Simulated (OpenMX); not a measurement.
# Hf (P6_3/mmc) in OpenMX: further runs

Runs on Hf. Level: PBE. Tasks: band structure.

Everything below comes from runs of OpenMX 3.8.5. Logs are shortened: lines on timing, memory, paths and dates and some standing lists are left out, and cuts for length are marked.

## 1. The structure

Symmetry: P6_3/mmc, No. 194, hexagonal system. Conventional cell: a = 3.197 Å, b = 3.197 Å, c = 5.058 Å, α = 90.00°, β = 90.00°, γ = 120.00°. Around Hf (site symmetry -6m2) lie 12 Hf at 3.13 to 3.20 Å.

## 2. Band structure, PBE

Contents of Hf.dat:

```
System.CurrrentDirectory             ./
System.Name                          Hf
DATA.PATH                            ./DFT_DATA13
level.of.stdout                      1
level.of.fileout                     0
Species.Number                       1
<Definition.of.Atomic.Species
  Hf  Hf7.0-s3p2d2f1         Hf_PBE13
Definition.of.Atomic.Species>

Atoms.Number                         2
Atoms.SpeciesAndCoordinates.Unit     FRAC
<Atoms.SpeciesAndCoordinates
    1  Hf    0.6666666667    0.3333333333    0.7500000000   6.000  6.000
    2  Hf    0.3333333333    0.6666666667    0.2500000000   6.000  6.000
Atoms.SpeciesAndCoordinates>

Atoms.UnitVectors.Unit               Ang
<Atoms.UnitVectors
     3.1967000000    0.0000000000    0.0000000000
    -1.5983500000    2.7684234083    0.0000000000
     0.0000000000    0.0000000000    5.0578000000
Atoms.UnitVectors>

scf.XcType                           GGA-PBE
scf.SpinPolarization                 off
scf.ElectronicTemperature            580.226
scf.energycutoff                     400.0
scf.maxIter                          100
scf.EigenvalueSolver                 band
scf.Kgrid                            11 11 5
scf.Mixing.Type                      rmm-diisk
scf.Init.Mixing.Weight               0.05
scf.Min.Mixing.Weight                0.001
scf.Max.Mixing.Weight                0.3
scf.Mixing.History                   25
scf.Mixing.StartPulay                8
scf.criterion                        1.0e-8
scf.stress.tensor                    on
MD.Type                              nomd
Band.dispersion                      on
Band.Nkpath                          9
<Band.kpath
    8   0.000000  0.000000  0.000000    0.500000  0.000000  0.000000  G M
    5   0.500000  0.000000  0.000000    0.333333  0.333333  0.000000  M K
   10   0.333333  0.333333  0.000000    0.000000  0.000000  0.000000  K G
    5   0.000000  0.000000  0.000000    0.000000  0.000000  0.500000  G A
    8   0.000000  0.000000  0.500000    0.500000  0.000000  0.500000  A L
    5   0.500000  0.000000  0.500000    0.333333  0.333333  0.500000  L H
   10   0.333333  0.333333  0.500000    0.000000  0.000000  0.500000  H A
    5   0.500000  0.000000  0.500000    0.500000  0.000000  0.000000  L M
    5   0.333333  0.333333  0.000000    0.333333  0.333333  0.500000  K H
Band.kpath>
```

Potentials or basis: OpenMX 2013 PBE set, Hf7.0-s3p2d2f1, grid cutoff 400 Ry.

Command:

```bash
> openmx Hf.dat -nt 1 > Hf.std
```

Hf.out:

```text
Required cutoff energy (Ryd) for 3D-grids = 400.0000
      Used cutoff energy (Ryd) for 3D-grids = 369.2640, 369.2640, 388.9388
  Num. of grids of a-, b-, and c-axes = 32, 32, 60

  Num.Grid1.    32
  Num.Grid2.    32
  Num.Grid3.    60

  Cell_Volume =    302.059537580247 (Bohr^3)
  GridVol     =      0.004916333619 (Bohr^3)
  Cell vectors (bohr) of the grid cell (gtv)
    gtv_a =  0.188777720865,  0.000000000000,  0.000000000000
    gtv_b = -0.094388860433,  0.163486301939,  0.000000000000
    gtv_c =  0.000000000000,  0.000000000000,  0.159297601751
    |gtv_a| =  0.188777720865
    |gtv_b| =  0.188777720866
    |gtv_c| =  0.159297601751

***********************************************************

***********************************************************
                  SCF history at MD= 1
***********************************************************

   SCF=   1  NormRD=  1.000000000000  Uele= -27.006445414286
   SCF=   2  NormRD=  0.578479982693  Uele= -27.042229813447
   SCF=   3  NormRD=  0.532940599666  Uele= -27.084094898916
   SCF=   4  NormRD=  0.366031981988  Uele= -27.236134406994
   SCF=   5  NormRD=  0.252866646673  Uele= -27.334078934176
   SCF=   6  NormRD=  0.175753091871  Uele= -27.397145522830
   SCF=   7  NormRD=  0.122875506762  Uele= -27.437758548637
   SCF=   8  NormRD=  0.086371411880  Uele= -27.463927747269
   SCF=   9  NormRD=  0.004637755859  Uele= -27.513702183329
   SCF=  10  NormRD=  0.000200836161  Uele= -27.511910899942
   SCF=  11  NormRD=  0.000020466767  Uele= -27.511943615525
   SCF=  12  NormRD=  0.000002643864  Uele= -27.511935072189
   SCF=  13  NormRD=  0.000000215984  Uele= -27.511935184681
   SCF=  14  NormRD=  0.000000044779  Uele= -27.511935300298
   SCF=  15  NormRD=  0.000000073230  Uele= -27.511935305683

***********************************************************
        Total energy (Hartree) at MD = 1
***********************************************************

  Uele.        -27.511935305683

  Ukin.         29.780940771474
  UH0.       -1098.013628471259
  UH1.           0.010389498141
  Una.         -35.776939411735
  Unl.          -3.157415801756
  Uxc0.        -11.713807271491
[... 146 lines left out ...]
  pz          0    0.996625513  0.996625513   1.993251026   0.000000000
   sum over m      2.991252846  2.991252846   5.982505693   0.000000000
  px          1    0.118639124  0.118639124   0.237278248   0.000000000
  py          1    0.118639902  0.118639902   0.237279804   0.000000000
  pz          1    0.106399880  0.106399880   0.212799760   0.000000000
   sum over m      0.343678906  0.343678906   0.687357812   0.000000000
   sum over m+mul  3.334931752  3.334931752   6.669863505   0.000000000
  d3z^2-r^2   0    0.270909335  0.270909335   0.541818670   0.000000000
  dx^2-y^2    0    0.261237578  0.261237578   0.522475156   0.000000000
  dxy         0    0.262313571  0.262313571   0.524627141   0.000000000
  dxz         0    0.221452506  0.221452506   0.442905012   0.000000000
  dyz         0    0.221400054  0.221400054   0.442800109   0.000000000
   sum over m      1.237313044  1.237313044   2.474626089   0.000000000
  d3z^2-r^2   1   -0.010200108 -0.010200108  -0.020400217   0.000000000
  dx^2-y^2    1   -0.010797121 -0.010797121  -0.021594242   0.000000000
  dxy         1   -0.010730110 -0.010730110  -0.021460221   0.000000000
  dxz         1   -0.010537535 -0.010537535  -0.021075071   0.000000000
  dyz         1   -0.010546146 -0.010546146  -0.021092292   0.000000000
   sum over m     -0.052811021 -0.052811021  -0.105622042   0.000000000
   sum over m+mul  1.184502023  1.184502023   2.369004046   0.000000000
  f5z^2-3r^2  0    0.022526672  0.022526672   0.045053344   0.000000000
  f5xz^2-xr^2 0    0.005893819  0.005893819   0.011787639   0.000000000
  f5yz^2-yr^2 0    0.005896807  0.005896807   0.011793614   0.000000000
  fzx^2-zy^2  0    0.011162992  0.011162992   0.022325983   0.000000000
  fxyz        0    0.011175200  0.011175200   0.022350401   0.000000000
  fx^3-3*xy^2 0    0.004082212  0.004082212   0.008164423   0.000000000
  f3yx^2-y^3  0    0.021382903  0.021382903   0.042765806   0.000000000
   sum over m      0.082120605  0.082120605   0.164241210   0.000000000
   sum over m+mul  0.082120605  0.082120605   0.164241210   0.000000000

    2   Hf          Up spin      Down spin     Sum           Diff
            multiple
  s           0    1.000639168  1.000639168   2.001278336   0.000000000
   sum over m      1.000639168  1.000639168   2.001278336   0.000000000
  s           1    0.391147197  0.391147197   0.782294394   0.000000000
   sum over m      0.391147197  0.391147197   0.782294394   0.000000000
  s           2    0.006659275  0.006659275   0.013318550   0.000000000
   sum over m      0.006659275  0.006659275   0.013318550   0.000000000
   sum over m+mul  1.398445640  1.398445640   2.796891279   0.000000000
  px          0    0.997336088  0.997336088   1.994672177   0.000000000
  py          0    0.997291245  0.997291245   1.994582490   0.000000000
  pz          0    0.996625513  0.996625513   1.993251027   0.000000000
   sum over m      2.991252847  2.991252847   5.982505694   0.000000000
  px          1    0.118639121  0.118639121   0.237278242   0.000000000
  py          1    0.118639899  0.118639899   0.237279798   0.000000000
  pz          1    0.106399879  0.106399879   0.212799759   0.000000000
   sum over m      0.343678899  0.343678899   0.687357799   0.000000000
   sum over m+mul  3.334931746  3.334931746   6.669863492   0.000000000
  d3z^2-r^2   0    0.270909327  0.270909327   0.541818654   0.000000000
  dx^2-y^2    0    0.261237569  0.261237569   0.522475138   0.000000000
  dxy         0    0.262313562  0.262313562   0.524627123   0.000000000
  dxz         0    0.221452501  0.221452501   0.442905002   0.000000000
  dyz         0    0.221400049  0.221400049   0.442800098   0.000000000
   sum over m      1.237313007  1.237313007   2.474626015   0.000000000
  d3z^2-r^2   1   -0.010200108 -0.010200108  -0.020400217   0.000000000
  dx^2-y^2    1   -0.010797121 -0.010797121  -0.021594242   0.000000000
  dxy         1   -0.010730110 -0.010730110  -0.021460221   0.000000000
  dxz         1   -0.010537535 -0.010537535  -0.021075070   0.000000000
  dyz         1   -0.010546146 -0.010546146  -0.021092291   0.000000000
   sum over m     -0.052811020 -0.052811020  -0.105622041   0.000000000
   sum over m+mul  1.184501987  1.184501987   2.369003974   0.000000000
  f5z^2-3r^2  0    0.022526672  0.022526672   0.045053344   0.000000000
  f5xz^2-xr^2 0    0.005893820  0.005893820   0.011787639   0.000000000
  f5yz^2-yr^2 0    0.005896807  0.005896807   0.011793614   0.000000000
  fzx^2-zy^2  0    0.011162992  0.011162992   0.022325984   0.000000000
  fxyz        0    0.011175200  0.011175200   0.022350401   0.000000000
  fx^3-3*xy^2 0    0.004082212  0.004082212   0.008164423   0.000000000
  f3yx^2-y^3  0    0.021382902  0.021382902   0.042765804   0.000000000
   sum over m      0.082120604  0.082120604   0.164241208   0.000000000
   sum over m+mul  0.082120604  0.082120604   0.164241208   0.000000000

***********************************************************
       xyz-coordinates (Ang) and forces (Hartree/Bohr)
***********************************************************

<coordinates.forces
  2
    1    Hf     1.59835   0.92281   3.79335   0.000081843259  0.000164695330  0.000000000054
    2    Hf    -0.00000   1.84562   1.26445  -0.000081843257 -0.000164695331 -0.000000000054
coordinates.forces>

***********************************************************
       Fractional coordinates of the final structure
***********************************************************

     1     Hf     0.66666666670000   0.33333333330000   0.75000000000000
     2     Hf     0.33333333330000   0.66666666670000   0.25000000000000
```

It took 2.6 min on 1 thread of Intel Xeon 6975P-C (Granite Rapids), shared host; peak memory 0.69 GiB.

What came out:

```yaml
Free_energy: -2926.6423 eV
Pressure: 0.3 GPa
Largest_force: 0.009 eV/Å
Band_gap_along_the_path: none (metal or under the smearing width)
```

Forces in eV/Å, atoms in the order of the input:
```
Hf   0.004  0.008  0.000
Hf  -0.004 -0.008  0.000
```

Levels at the corners of the path, in eV from the Fermi level:
```
point  band 10  band 11  band 12  band 13  band 14  band 15
    Γ    -3.70     0.70     1.15     1.17     1.44     1.97
    M    -2.75    -2.24    -0.76     0.76     0.86     1.69
    K    -1.78    -1.78    -1.40     0.34     0.34     2.04
    Γ    -3.70     0.70     1.15     1.17     1.44     1.97
    A    -5.37     0.13     0.13     1.04     1.04     1.06
    L    -3.40    -1.00    -1.00     1.22     1.22     2.60
    H    -1.78    -1.46    -1.46    -0.19    -0.19     2.47
  A|L    -5.37     0.13     0.13     1.04     1.04     1.06
  M|K    -2.75    -2.24    -0.76     0.76     0.86     1.69
    H    -1.78    -1.46    -1.46    -0.19    -0.19     2.47
```

Caveat: spin-orbit coupling is left out, which moves the levels of the heavy elements; the basis of atomic orbitals isn't converged, which shifts pressures, moduli and gaps.

## 3. Band structure, PBE, non-collinear spin, zero start, spin-orbit coupling

Contents of Hf.dat:

```
System.CurrrentDirectory             ./
System.Name                          Hf
DATA.PATH                            ./DFT_DATA13
level.of.stdout                      1
level.of.fileout                     1
Species.Number                       1
<Definition.of.Atomic.Species
  Hf  Hf7.0-s3p2d2f1         Hf_PBE13
Definition.of.Atomic.Species>

Atoms.Number                         2
Atoms.SpeciesAndCoordinates.Unit     FRAC
<Atoms.SpeciesAndCoordinates
    1  Hf    0.6666666667    0.3333333333    0.7500000000   6.000  6.000     0.00    0.00    0.00    0.00  0  off
    2  Hf    0.3333333333    0.6666666667    0.2500000000   6.000  6.000     0.00    0.00    0.00    0.00  0  off
Atoms.SpeciesAndCoordinates>

Atoms.UnitVectors.Unit               Ang
<Atoms.UnitVectors
     3.1967000000    0.0000000000    0.0000000000
    -1.5983500000    2.7684234083    0.0000000000
     0.0000000000    0.0000000000    5.0578000000
Atoms.UnitVectors>

scf.XcType                           GGA-PBE
scf.SpinPolarization                 nc
scf.SpinOrbit.Coupling               on
scf.ElectronicTemperature            580.226
scf.energycutoff                     400.0
scf.maxIter                          100
scf.EigenvalueSolver                 band
scf.Kgrid                            7 7 5
scf.Mixing.Type                      rmm-diisk
scf.Init.Mixing.Weight               0.05
scf.Min.Mixing.Weight                0.001
scf.Max.Mixing.Weight                0.3
scf.Mixing.History                   25
scf.Mixing.StartPulay                8
scf.criterion                        1.0e-7
MD.Type                              nomd
Band.dispersion                      on
Band.Nkpath                          9
<Band.kpath
   17   0.000000  0.000000  0.000000    0.500000  0.000000  0.000000  G M
   10   0.500000  0.000000  0.000000    0.333333  0.333333  0.000000  M K
   19   0.333333  0.333333  0.000000    0.000000  0.000000  0.000000  K G
    9   0.000000  0.000000  0.000000    0.000000  0.000000  0.500000  G A
   17   0.000000  0.000000  0.500000    0.500000  0.000000  0.500000  A L
   10   0.500000  0.000000  0.500000    0.333333  0.333333  0.500000  L H
   19   0.333333  0.333333  0.500000    0.000000  0.000000  0.500000  H A
    9   0.500000  0.000000  0.500000    0.500000  0.000000  0.000000  L M
    9   0.333333  0.333333  0.000000    0.333333  0.333333  0.500000  K H
Band.kpath>
```

Potentials or basis: OpenMX 2013 PBE set, Hf7.0-s3p2d2f1, grid cutoff 400 Ry.

Command:

```bash
> openmx Hf.dat -nt 1 > Hf.std
```

Run time: 4.5 min. Hardware: 1 thread of Intel Xeon 6975P-C (Granite Rapids), shared host; peak memory 0.86 GiB.

It converged, with:

- Free energy: -2933.2503 eV
- Largest force: 0.009 eV/Å
- Band gap along the path: none (metal or under the smearing width)
- Net moment: 0.00 μB per cell

Forces on the atoms (eV/Å):
```
Hf   0.005  0.008  0.000
Hf  -0.005 -0.008  0.000
```

Levels at the corners of the path, in eV from the Fermi level:
```tsv
point	band 21	band 22	band 23	band 24	band 25	band 26	band 27	band 28
Γ	0.60	0.60	0.95	0.95	1.34	1.34	1.37	1.37
M	-2.27	-2.27	-0.82	-0.82	0.68	0.68	0.82	0.82
K	-1.67	-1.67	-1.46	-1.46	0.25	0.25	0.36	0.36
Γ	0.60	0.60	0.95	0.95	1.34	1.34	1.37	1.37
A	0.09	0.09	0.09	0.09	0.88	0.88	0.88	0.88
L	-1.03	-1.03	-1.03	-1.03	1.11	1.11	1.11	1.11
H	-1.62	-1.62	-1.38	-1.38	-0.38	-0.38	-0.12	-0.12
A|L	0.09	0.09	0.09	0.09	0.88	0.88	0.88	0.88
M|K	-2.27	-2.27	-0.82	-0.82	0.68	0.68	0.82	0.82
H	-1.62	-1.62	-1.38	-1.38	-0.38	-0.38	-0.12	-0.12
```

Caveat: total energies with and without spin-orbit coupling shouldn't be compared in this program; the basis of atomic orbitals isn't converged, which shifts pressures, moduli and gaps.
